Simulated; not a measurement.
## Ba: all-electron results

```
CELL_PARAMETERS angstrom
0.00000 3.23267 3.23267
3.23267 0.00000 3.23267
3.23267 3.23267 0.00000
ATOMIC_POSITIONS crystal
Ba 0.00000 0.00000 0.00000
```

The cell is the one relaxed in the Materials Project (mp-10679), not relaxed further here; entries there can be hypothetical.

Spin–orbit coupling is left out, though it moves levels of the heavy atoms by tenths of an eV or more.

Level of theory: DFT, r2SCAN, all-electron LAPW, scalar-relativistic.

Settings: a Γ-centred 9×9×9 k mesh, Fermi–Dirac smearing of 0.05 eV, basis error target 0.25 meV/atom, no spin polarisation.

| Quantity | Value |
| --- | --- |
| Volume per atom | 455.9 bohr³ |
| Pressure at this cell | -0.09 GPa |

(1) Predict this quantity. Density of states at the Fermi level (0.2 eV bin).

(2) Predict this quantity. Band gap.

Results:

(1) 1.07 states/eV per cell.

(2) None at this level of theory (metallic, semimetallic, or a small gap that the functional closes).

Run time: the run behind this needed 9.1 s (wall time) on one thread (processor not recorded). The command was `dft run input.yaml --threads 1 --pin off --max-ram 2048MiB --backend cpu --events-out ev --progress --plain --runs-dir out`. The program was a development build.
